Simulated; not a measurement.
Wanted: the native input for a run.

| Item | Value |
| --- | --- |
| Task | phonons |
| Functional | PBEsol |
| Potentials or basis | built-in PAW |
| Cutoff | 420 eV (not typed: the program's choice for these potentials) |
| k mesh | 6 × 6 × 3 |
| Occupations | fermi-dirac, width 0.05 eV |
| Spin | no spin polarisation |

The system is SiTe2.

```
CELL_PARAMETERS angstrom
3.80047 0.00000 0.00000
-1.90024 3.29130 0.00000
0.00000 0.00000 7.07909
ATOMIC_POSITIONS crystal
Te 0.66667 0.33333 0.22659
Te 0.33333 0.66667 0.77341
Si 0.00000 0.00000 0.00000
```

The cell comes from a database or a generator and needn't be the stable form of this composition.

The input as run:

input.yaml

```yaml
crystal:
  lattice:
    - [3.8004703723, 0.0, 0.0]
    - [-1.9002351861, 3.2913038887, 0.0]
    - [0.0, 0.0, 7.0790864]
  atoms:
    - { symbol: Te, position: [0.6666666667, 0.3333333333, 0.2265916] }
    - { symbol: Te, position: [0.3333333333, 0.6666666667, 0.7734084] }
    - { symbol: Si, position: [0.0, 0.0, 0.0] }
hamiltonian:
  xc: pbesol
  pseudopotentials: { kind: paw }
kpoints:
  mp_grid: { grid: [6, 6, 3] }
scf:
  occupations: { method: fermi_dirac, width: 0.05 }
phonons:
  method: dfpt
```

Potentials or basis: built-in PAW.

Command:

```sh
$ dft run input.yaml --threads 2 --pin off --max-ram 5632MiB --backend cpu --events-out ev --progress --plain --runs-dir out
```

Results of the run:

```json
{
  "Band gap on the k mesh": "none (metal or under the smearing width)",
  "Highest phonon frequency at Γ": "301 cm⁻¹"
}
```

It took 51 s on 2 threads of Intel(R) Xeon(R) Processor @ 2.50GHz (Skylake/Cascade Lake) (shared host), peak memory 0.59 GiB.
